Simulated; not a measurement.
## MgTe: the effect of exact exchange

MgTe:

```
Te Mg
1.0
     0.00000    2.97240    2.97240
     2.97240    0.00000    2.97240
     2.97240    2.97240    0.00000
Te Mg
1 1
Direct
  0.50000 0.50000 0.50000
  0.00000 0.00000 0.00000
```

The cell comes from a database or a generator and needn't be the stable form of this composition.

Alike in all runs:

* Program: an electronic-structure code
* Task: single point
* Functional: HSE06 form with a typed share of exact exchange
* Potentials or basis: built-in PAW
* Cutoff: 420 eV (not typed: the program's choice for these potentials)
* k mesh: 4 × 4 × 4
* Occupations: fermi-dirac, width 0.05 eV
* Spin: no spin polarisation

| exact exchange | gap on the mesh (eV) | pressure (GPa) |
| --- | --- | --- |
| 0.05 | ? | ? |
| 0.1 | 0.68 | 0.7 |
| 0.15 | 0.82 | 0.5 |
| 0.2 | 0.95 | 0.3 |
| 0.25 | 1.09 | 0.0 |
| 0.3 | 1.23 | -0.2 |
| 0.4 | 1.53 | -0.6 |
| 0.5 | 1.83 | -1.0 |

Problem. What does the run with exact exchange 0.05 give?

Solution. gap on the mesh 0.55 eV; pressure 0.9 GPa.

Worked out: A straight line through the other rows of the gap on the mesh, of slope 2.87 eV per unit of exact exchange, extrapolates to 0.53 eV, against the run's 0.55. A straight line through the other rows of the pressure, of slope -4.31 GPa per unit of exact exchange, extrapolates to 0.9 GPa, against the run's 0.9.

Caveats: all runs use coarse meshes; spin-orbit coupling is left out, which moves the levels of the heavy elements; the PAW data sets come from PBE, with cores solved anew for the run's functional, which leaves a small shift of forces and pressure; the thresholds are loose for stress.

A k mesh can miss the band edges.

Timing: 8 timed runs behind this (inputs of 2 atoms) took 5.5 to 9.8 s of wall time each (median 9 s), on 2 threads of Intel Xeon 6975P-C (Granite Rapids) or Intel Xeon Platinum 8223CL (Skylake/Cascade Lake). Launch command: `dft run input.yaml --threads 2 --pin off --max-ram 5632MiB --backend cpu --events-out ev --progress --plain --runs-dir out`. The hosts were shared with other jobs. The program was a development build.
